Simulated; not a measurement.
# ZrS2 (P-3m1), frozen normal mode

The calculation used DFT PBE+D3(BJ), scalar-relativistic, plane waves, PAW. The runs took a 420 eV cutoff, a Γ-centred 12×12×4 mesh and Gaussian smearing (0.05 eV). No spin polarisation. Energies are free energies at this smearing, counted from the undisturbed cell; pressure is positive in compression.

The starting cell (relaxed at this level):

```xyz
6
Lattice="3.6350 0.0000 0.0000 -1.8175 3.1480 0.0000 0.0000 0.0000 11.4455" Properties=species:S:1:pos:R:3 pbc="T T T"
Zr    0.0000    0.0000    0.0000
Zr    0.0000    0.0000    5.7227
S     0.0000    2.0987    1.4607
S     0.0000    2.0987    7.1834
S     1.8175    1.0493    4.2620
S     1.8175    1.0493    9.9848
```

A zone-centre mode of this cell is frozen in: each atom moves by x times its row below, so x is the largest displacement.
```
atom ux uy uz
 Zr1   1.000  0.000  0.000
 Zr2  -1.000  0.000  0.000
  S3   0.936  0.000  0.000
  S4  -0.936  0.000  0.000
  S5  -0.936  0.000  0.000
  S6   0.936  0.000  0.000
```

Task: Over the sampled range (-0.4000 to 0.3500), is the undisturbed cell the lowest point?

Result: Yes, every other sampled point lies higher. The harmonic wavenumber of this mode is 33 cm⁻¹ (no LO–TO term).

Task: Does the gap on the k-mesh survive along the scan?

Result: It is 0.66 eV at the start and stays between 0.49 and 0.66 eV.

The scan:

| x (Å) | ΔE (meV/cell) |
| --- | --- |
| -0.4000 | 81.6 |
| -0.2000 | 22.4 |
| 0.0000 | 0.0 |
| 0.0500 | 1.4 |
| 0.1000 | 5.7 |
| 0.1500 | 12.7 |
| 0.2500 | 34.3 |
| 0.3000 | 48.4 |
| 0.3500 | 64.3 |

Cost: 9 runs of about 4.7 core-minutes in all, on AMD EPYC 7R43 (Zen 3) (shared hosts).